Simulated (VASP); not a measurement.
Set up this calculation in VASP 6.6.1, as an ASE script.

```yaml
Task: single point
Functional: RPBE
Potentials_or_basis: VASP PAW PBE potentials, release 54 (Y_sv, S)
Cutoff: 520 eV
k_mesh: 8 × 8 × 8
Occupations: gaussian, width 0.05 eV
Spin: no spin polarisation
Further_INCAR_settings: ALGO = Normal; EDIFF = 1.00e-07; NBANDS = 16
```

YS:

```
CELL_PARAMETERS angstrom
0.00000 2.74365 2.74365
2.74365 0.00000 2.74365
2.74365 2.74365 0.00000
ATOMIC_POSITIONS crystal
Y 0.50000 0.50000 0.50000
S 0.00000 0.00000 0.00000
```

One way to write it, as run:

run.py

```python
from ase import Atoms
from ase.calculators.vasp import Vasp
from ase.dft.bandgap import bandgap

atoms = Atoms(
    ['Y', 'S'],
    cell=[[0.0, 2.74365, 2.74365], [2.74365, 0.0, 2.74365], [2.74365, 2.74365, 0.0]],
    scaled_positions=[[0.5, 0.5, 0.5], [0.0, 0.0, 0.0]],
    pbc=True,
)
calc = Vasp(
    directory='calc',
    xc='rpbe',
    pp='PBE',
    setups='recommended',
    pp_version='54',
    prec='Accurate',
    encut=520,
    ediff=1e-07,
    ismear=0,
    sigma=0.05,
    lreal=False,
    lasph=True,
    nelm=60,
    algo='Normal',
    isif=2,
    lwave=False,
    lcharg=True,
    lelf=True,
    lvhar=True,
    kpts=[8, 8, 8],
    gamma=True,
    nbands=16,
)
atoms.calc = calc

print('energy (eV):', atoms.get_potential_energy())
print('free energy (eV):', atoms.get_potential_energy(force_consistent=True))
print('forces (eV/A):')
print(atoms.get_forces())
print('stress (eV/A^3, Voigt):', atoms.get_stress())
print('Fermi level (eV):', calc.get_fermi_level())
gap, top, bottom = bandgap(calc)
print('band gap (eV):', gap, 'from (spin, k, band)', top, 'to', bottom)
```

Potentials or basis: VASP PAW PBE potentials, release 54 (Y_sv, S).

Run with:

```console
$ python run.py
```

Results of the run:

```json
{
 "Pressure": "4.5 GPa",
 "Band gap on the k mesh": "none (metal or under the smearing width)"
}
```

Caveat: the PAW data sets were made with another functional, which shifts forces and pressure a little.

Run time: 31 s on 1 thread of AMD EPYC 7R43 64-Core Processor (Zen 3), with other jobs on the host, peak memory 0.15 GiB.
